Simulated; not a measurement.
# Compressing AlGaN2

Theory: DFT PBE, scalar-relativistic, plane waves, PAW. (420 eV cutoff, 8×8×6 k-mesh, Gaussian smearing of 0.02 eV, no spin polarisation)

Starting point, cell and atoms relaxed:

```
CELL_PARAMETERS angstrom
3.16827 0.00000 0.00000
0.00000 3.16827 0.00000
0.00000 0.00000 4.46314
ATOMIC_POSITIONS crystal
Al 0.50000 0.50000 0.50000
Ga 0.00000 0.00000 0.00000
N 0.50000 0.00000 0.73827
N 0.00000 0.50000 0.26173
```

Cell and atoms are relaxed at each pressure within the symmetry of the start, at zero temperature, so transitions that lower the symmetry aren't seen. The k-mesh given is that at zero pressure and may differ at others. a, b and c are the lengths of the cell vectors above. Gaps are Kohn–Sham gaps over the whole zone.

```tsv
P (GPa)	V (Å³/atom)	V/V0	a (Å)	b (Å)	c (Å)
-2	11.33	1.011	3.180	3.180	4.481
0	11.20	1.000	3.168	3.168	4.463
2	11.08	0.989	3.157	3.157	4.446
5	10.91	0.974	3.141	3.141	4.423
10	10.66	0.952	3.117	3.117	4.388
20	10.23	0.913	3.076	3.076	4.324
40	9.56	0.854	3.011	3.011	4.220
```

Q: What bulk modulus and pressure derivative fit these points?

A: A third-order Birch–Murnaghan fit gives B0 = 183 GPa and B0' = 4.1.

Q: Which cell vector or vectors give way most up to 40 GPa?

A: c: the changes are a -5.0 %, b -5.0 %, c -5.5 %.

Q: What does pressure do to the gap?

A: The gaps are 2.56 eV at -2 GPa, 2.65 eV at 0 GPa, 2.72 eV at 2 GPa, 2.83 eV at 5 GPa, 3.01 eV at 10 GPa, 3.31 eV at 20 GPa, 3.39 eV at 40 GPa.

Run times: 13 of the runs behind this (inputs of 4 atoms) needed 10 to 32 s of wall time each (median 16 s), on one thread of Arm Neoverse V1 or Arm Neoverse V2. Among them: PBE cell relaxation, 29 s. Launch command: `dft run input.yaml --threads 1 --pin off --max-ram 2560MiB --backend cpu --events-out ev --progress --plain --runs-dir out`. The hosts were shared with other jobs. The program was a development build.
